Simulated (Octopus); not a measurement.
## CoO in Octopus: the effect of Hubbard term

The system is CoO.

```
Co O
1.0
     0.00000    2.13150    2.13150
     2.13150    0.00000    2.13150
     2.13150    2.13150    0.00000
Co O
1 1
Direct
  0.00000 0.00000 0.00000
  0.50000 0.50000 0.50000
```

Alike in all runs:

```yaml
Program: Octopus 16.4
Task: single point
Functional: LDA
Potentials_or_basis: pseudodojo_lda (PseudoDojo 0.4, LDA)
Grid_spacing: 0.144 Å
k_mesh: 7 × 7 × 7
Occupations: fermi-dirac, width 0.05 eV
Spin: collinear spin, ferromagnetic start
Starting_moments: "[4.0, 0.0] μB"
Eigensolver: chebyshev_filter
k-point_symmetries_used: yes
ConvRelDens: 1e-06
ExtraStates: 10
DerivativesOrder: 8
```

```tsv
Hubbard term	moment (μB)
none	2.87
Co d U = 2 eV	2.99
Co d U = 4 eV	2.99
Co d U = 6 eV	2.96
Co d U = 8 eV	?
```

What does the run with Hubbard term Co d U = 8 eV give?

Moment 2.62 μB.

Worked out: A parabola through the other rows of the moment, of slope -0.0803 μB per eV there, extrapolates to 2.83 μB, against the run's 2.62.

Caveats: all runs use coarse meshes; a cell with one magnetic atom can't hold antiferromagnetic order, which such compounds often take; U acts on the potentials' truncated atomic orbitals, so values differ from other programs' at the same U, and they weren't checked against one (some runs).

Wall times with 2 atoms in the input: LDA single point, 1.7 min; LDA+U single point (4 runs), 2 to 3.7 min each. They ran on one thread of AMD EPYC 9R45 (Zen 5). Launch command: `OMP_NUM_THREADS=1 octopus > out.log`. Each time covers all that its run computed. The hosts were shared, so the times are rough.
